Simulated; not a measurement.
Runs of the program on HCl. It takes space group Fmmm (No. 69, orthorhombic). The conventional cell has a = 5.030 Å, b = 5.350 Å, c = 5.710 Å, α = 90.00°, β = 90.00°, γ = 90.00°. Cl (site symmetry mmm) has 6 H at 2.52 to 2.85 Å as nearest neighbours. Around H (site symmetry mmm) lie 6 Cl at 2.52 to 2.85 Å.

```csv
level,cell,target pressure (GPa),gap on the mesh (eV),pressure (GPa),relaxed volume (Å³/atom)
r2SCAN,relaxed to 2 GPa,2,2.64,2.0,-
r2SCAN+D3(BJ)-ATM,relaxed,-,(a),0.0,18.41
r2SCAN,relaxed to 10 GPa,10,(c),10.0,-
r2SCAN+rVV10,relaxed,-,2.95,0.0,17.75
r2SCAN,relaxed to 20 GPa,20,0.54,20.0,-
r2SCAN,relaxed to 30 GPa,30,none,30.0,-
r2SCAN,relaxed,-,3.19,0.0,19.75
r2SCAN+D3(BJ),relaxed,-,(b),0.0,18.24
r2SCAN,relaxed,0,3.19,0.0,19.75
r2SCAN,relaxed to 5 GPa,5,2.09,5.0,-
r2SCAN+D4,relaxed,-,3.08,0.0,18.51
```

Alike in all rows: task relaxation of cell and atoms; potentials or basis built-in PAW; no spin polarisation; k mesh 9 × 9 × 9; cutoff (eV) 500; smearing fermi-dirac 0.05 eV.

Fill in the values left out.

(a) 3.07; (b) 3.04; (c) 1.44.

Caveats: the plane-wave basis is chosen anew once the cell has moved, so the energies of steps on either side of that aren't comparable; the PAW data sets come from PBE, with cores solved anew for the run's functional, which leaves a small shift of forces and pressure; odd divisions of the mesh miss points on the zone boundary, where band edges often lie, so the gap on the mesh can be too wide (some runs); the volume moved by over 15 % (some runs); the dispersion damping was fitted for another functional or another form of the correction (some runs).

A k mesh can miss the band edges.

A gap of «none» marks a metal or a gap under the smearing width.

Cost: 11 timed runs behind this (inputs of 2 atoms) took 49 s to 2.2 min of wall time each (median 78 s), on 2 threads of Arm Neoverse V1. Among them: r2SCAN cell relaxation (7 runs), 49 to 86 s each; r2SCAN+D3(BJ) cell relaxation, 78 s; r2SCAN+D4 cell relaxation, 81 s. Launch command: `dft run input.yaml --threads 2 --pin off --max-ram 5632MiB --backend cpu --events-out ev --progress --plain --runs-dir out`. The times give a sense of scale, and aren't a controlled comparison. The hosts were shared, and the program was a development build.
